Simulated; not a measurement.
**TlSe: a tetragonal deformation path**

An exercise on one series of results from a longer session: the logs are not shown, and one member is left open.

Method: DFT PBE+D3(BJ), scalar-relativistic, plane waves, PAW.

### The system as given

The structure is cubic, space group Pm-3m (No. 221). The conventional cell has a = 3.753 Å, b = 3.753 Å, c = 3.753 Å, α = 90.00°, β = 90.00°, γ = 90.00°. Tl (site symmetry m-3m) is surrounded by 8 Se at 3.25 Å. Se (site symmetry m-3m) is surrounded by 8 Tl at 3.25 Å.

Structure file:

```
Tl Se
1.0
     3.75265    0.00000    0.00000
     0.00000    3.75265    0.00000
     0.00000    0.00000    3.75265
Tl Se
1 1
Direct
  0.50000 0.50000 0.50000
  0.00000 0.00000 0.00000
```

It goes back to an entry of the Materials Project, which need not be the stable form.

The cell is taken as given, not relaxed at this level.

Set-up of the first run:

input.yaml

```yaml
crystal:
  lattice:
    - [3.752654, 0.0, 0.0]
    - [0.0, 3.752654, 0.0]
    - [0.0, 0.0, 3.752654]
  atoms:
    - { symbol: Tl, position: [0.5, 0.5, 0.5] }
    - { symbol: Se, position: [0.0, 0.0, 0.0] }
basis:
  ecutwfc: 420
kpoints:
  mp_grid: { grid: [14, 14, 14] }
hamiltonian:
  xc: pbe
  dispersion: d3bj
scf:
  occupations: { method: gaussian, width: 0.15 }
output:
  forces: true
  stress: true
  eigenvalues: true
```

Steps of the session up to this table: The reference: the undisturbed cell on the scan's mesh; ρ = 0.707; ρ = 1.414; Point ρ = 0.850; At ρ = 1.200.

One table of the session follows, with a row left open; its other results are not shown here.

It belongs to the step «The scan collected». The scan, with free energies counted from the undisturbed cell:

```
    ρ  ΔE (meV/atom)  pressure (GPa)
0.707           -2.0             0.8
0.850              ?               ?
1.000            0.0            -2.0
1.200           37.7            -0.8
1.414           54.0            -0.2
```

Q: Estimate the row for ρ = 0.850 from the others.

Worked estimate for «ΔE (meV/atom)». A straight line through the neighbours (0.707, -2.0) and (1.000, 0.0) gives -2.0 + (0.0 + 2.0) × (0.850 − 0.707) / (1.000 − 0.707) = -1.0; a parabola fitted to 3 rows on both sides gives -8.9.

As computed: ΔE (meV/atom): -3.1; pressure (GPa): -1.2. In «ΔE (meV/atom)» the line misses by +2.1 and the parabola by -5.8. Between these rows the values bend or scatter more than so simple an estimate can follow.

Limits of these values: The final runs have no spin polarisation, so no magnetic state was tried and one may lie lower.

Timing: 5 of the runs behind this (PBE+D3(BJ) single point; inputs of 2 atoms) took 3.1 to 7.2 s of wall time each (median 6.9 s), on one thread (processor not recorded). The program was a development build.
